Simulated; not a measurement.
# LaGe (Cmcm): equation of state

An exercise on one series of results from a longer session: the logs are not shown, and one member is left open.

Program: an electronic-structure code. Level of theory: DFT r²SCAN, scalar-relativistic, plane waves, PAW. These are calculated values, not measurements.

## The system as given

Symmetry: Cmcm, No. 63, orthorhombic system. The conventional cell has a = 4.581 Å, b = 13.958 Å, c = 6.747 Å, α = 90.00°, β = 90.00°, γ = 90.00°. La (site symmetry m2m) is surrounded by 8 Ge at 3.18 to 3.33 Å and 2 La at 3.61 Å. La (site symmetry m2m) has 6 Ge at 3.17 to 3.19 Å as nearest neighbours. Around Ge (site symmetry m) lie 2 Ge at 2.61 to 2.89 Å.

Coordinates:

```
CELL_PARAMETERS angstrom
2.29062 -6.97919 0.00000
2.29062 6.97919 0.00000
0.00000 0.00000 6.74666
ATOMIC_POSITIONS crystal
La 0.95393 0.04607 0.75000
La 0.04607 0.95393 0.25000
La 0.77361 0.22639 0.25000
La 0.22639 0.77361 0.75000
Ge 0.59981 0.40019 0.55694
Ge 0.40019 0.59981 0.05694
Ge 0.40019 0.59981 0.44306
Ge 0.59981 0.40019 0.94306
```

An earlier run at r²SCAN left this cell at 26.964 Å³/atom and 0.02 GPa (8×8×4 mesh).

Volume factors to run: 0.980, 1.020, 0.960, 1.040, 1.070.

Set-up of the first run:

File input.yaml:

```yaml
crystal:
  lattice:
    - [2.2752446907, -6.93235307, 0.0]
    - [2.2752446907, 6.93235307, 0.0]
    - [0.0, 0.0, 6.7013767744]
  atoms:
    - { symbol: La, position: [0.9539267849, 0.0460732151, 0.75] }
    - { symbol: La, position: [0.0460732151, 0.9539267849, 0.25] }
    - { symbol: La, position: [0.7736112524, 0.2263887476, 0.25] }
    - { symbol: La, position: [0.2263887476, 0.7736112524, 0.75] }
    - { symbol: Ge, position: [0.5998140013, 0.4001859987, 0.5569351028] }
    - { symbol: Ge, position: [0.4001859987, 0.5998140013, 0.0569351028] }
    - { symbol: Ge, position: [0.4001859987, 0.5998140013, 0.4430648972] }
    - { symbol: Ge, position: [0.5998140013, 0.4001859987, 0.9430648972] }
basis:
  ecutwfc: 500
  ecutrho_ratio: 4
kpoints:
  mp_grid: { grid: [8, 8, 4] }
hamiltonian:
  xc: r2scan
scf:
  occupations: { method: gaussian, width: 0.05 }
output:
  forces: true
  stress: true
  eigenvalues: true
relax:
  f_tol: 0.01
  max_steps: 40
  cell: { stress_tol: 0.1, fix: [volume] }
```

Run with:

```
$ dft run input.yaml --threads 4 --pin off --max-ram 8192MiB --backend cpu --events-out ev --progress --plain --runs-dir out
```

Steps of the session up to this table: Volume × 0.980; At 1.020 of the relaxed volume; Scaling the volume by 0.960; At 1.040 of the relaxed volume; Volume × 1.070.

One of the session's tables, all rows but one given; the rest of the session is left out.

It belongs to the step «Energy and pressure against volume». 

```
volume (Å³/atom)  energy (meV/atom)  pressure (GPa)
          25.886               9.28            2.84
          26.425               2.29            1.38
          26.964               0.00            0.02
          27.503               1.94           -1.14
          28.043                  ?               ?
          28.852              20.94           -3.29
```

**Question.** Estimate the row for volume (Å³/atom) = 28.043.

Worked estimate for «energy (meV/atom)». A straight line through the neighbours (27.503, 1.94) and (28.852, 20.94) gives 1.94 + (20.94 − 1.94) × (28.043 − 27.503) / (28.852 − 27.503) = 9.55; a parabola fitted to 3 rows on both sides gives 7.12.

**Answer.** energy (meV/atom): 7.41; pressure (GPa): -2.11. In «energy (meV/atom)» the line misses by +2.14 and the parabola by -0.29.

Wall times with 8 atoms in the input, where recorded: r2SCAN single point, 2.6 min; r2SCAN fixed-volume relaxation (5 runs), 2 to 5 min each. They ran on 4 threads of Arm Neoverse V1. This isn't a like-for-like benchmark. The hosts were shared, and the program was a development build.
